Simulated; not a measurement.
A relaxed cell of ZrN is given with its symmetry left out. The cell was found from a structure generator's guess, not taken from experiment.

The calculation used DFT PBE, scalar-relativistic, plane waves, PAW. Cutoff 420 eV, Γ-centred mesh, Gaussian smearing, no spin polarisation.

```
Zr N
1.0
     0.00000    2.48407    2.48407
     2.48407    0.00000    2.48407
     2.48407    2.48407    0.00000
Zr N
1 1
Direct
  0.00000 0.00000 0.00000
  0.25000 0.25000 0.25000
```

Energies over the elements count from the elements' standard structures at the same level (N₂ as a molecule), with no fitted energy shifts.

Q: Find its symmetry and describe it.

A: F-43m (No. 216), the zinc blende type. Conventional cell: a = 4.968 Å. Around Zr lie 4 N at 2.15 Å; N is surrounded by 4 Zr at 2.15 Å.

Q: How far does it lie from the elements in energy?

A: −1.40 eV/atom.

Q: Is it a metal?

A: Yes, bands cross the Fermi level on the 20×20×20 mesh.

The last run used a 20×20×20 mesh for its 2-atom cell and Gaussian smearing of 0.10 eV. A structure relaxed within its symmetry needn't be a true minimum. Another cell of ZrN relaxed alike, in Fm-3m (a cell as deposited in COD), lies 0.33 eV/atom lower, so this cell isn't the stable form at this level.

Wall times with 2 atoms in the input, where recorded: PBE single point (2 runs), 1.6 to 3.8 s each; PBE cell relaxation (3 runs), 14 to 37 s each. They ran on one thread of AMD EPYC 7R43 (Zen 3). The times give a sense of scale, and aren't a controlled comparison. The hosts were shared, so the times are rough. The program was a development build.
